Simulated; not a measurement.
# Structure optimisation: iron, bcc

These are results of DFT, LDA (PW92), plane waves (420 eV) with PAW, scalar-relativistic, not measurements. (PAW data from PBE, frozen cores regenerated.)

k-point mesh 15×15×15, Fermi-Dirac smearing 0.1 eV, no spin polarisation. Cell and atoms relax.

Starting structure:

```yaml
crystal:
  lattice:
    - [-1.43325, 1.43325, 1.43325]
    - [1.43325, -1.43325, 1.43325]
    - [1.43325, 1.43325, -1.43325]
  atoms:
    - { symbol: Fe, position: [0.0, 0.0, 0.0] }
hamiltonian:
  xc: lda
  pseudopotentials:
    kind: paw
    paw:
      Fe: "pseudopotentials/Fe.paw"
basis:
  ecutwfc: 420
  fft_grid_basis: typed
kpoints:
  mp_grid: { grid: [15, 15, 15], shift: [0, 0, 0] }
magnetization:
  spin_polarized: false
scf:
  occupations: { method: fermi_dirac, width: 0.1 }
relax:
  max_steps: 60
  f_tol: 0.01
  cell: {}
```

Question: What cell does the relaxation end in?

Answer: Im-3m with a = 2.700 Å; 9.84 Å³ per atom against 11.78 at the start (-16.5 %).

Question: How much energy does the relaxation gain?

Answer: 272.2 meV per atom.

Path of the relaxation (the plane waves are chosen anew near the end, which can shift the energy a little):

```json
{"step": "0", "E − E(final) (meV/atom)": "272.23", "V (Å³/atom)": "11.777", "P (GPa)": "-37.95", "max force (eV/Å)": "0.000"}
{"step": "1", "E − E(final) (meV/atom)": "20.78", "V (Å³/atom)": "10.320", "P (GPa)": "-13.61", "max force (eV/Å)": "0.000"}
{"step": "2", "E − E(final) (meV/atom)": "2.37", "V (Å³/atom)": "9.654", "P (GPa)": "6.41", "max force (eV/Å)": "0.000"}
{"step": "3", "E − E(final) (meV/atom)": "-1.03", "V (Å³/atom)": "9.857", "P (GPa)": "-0.53", "max force (eV/Å)": "0.000"}
{"step": "4", "E − E(final) (meV/atom)": "-1.07", "V (Å³/atom)": "9.841", "P (GPa)": "-0.01", "max force (eV/Å)": "0.000"}
{"step": "5", "E − E(final) (meV/atom)": "0.01", "V (Å³/atom)": "9.841", "P (GPa)": "-0.11", "max force (eV/Å)": "0.000"}
{"step": "6", "E − E(final) (meV/atom)": "0.00", "V (Å³/atom)": "9.838", "P (GPa)": "0.00", "max force (eV/Å)": "0.000"}
{"step": "7", "E − E(final) (meV/atom)": "0.00", "V (Å³/atom)": "9.838", "P (GPa)": "0.00", "max force (eV/Å)": "0.000"}
```

Spin polarisation is off here; a magnetic state may lie lower.

Cost: a run of the calculation behind this took 1.8 s of wall time on 4 threads (processor not recorded). The program was a development build.
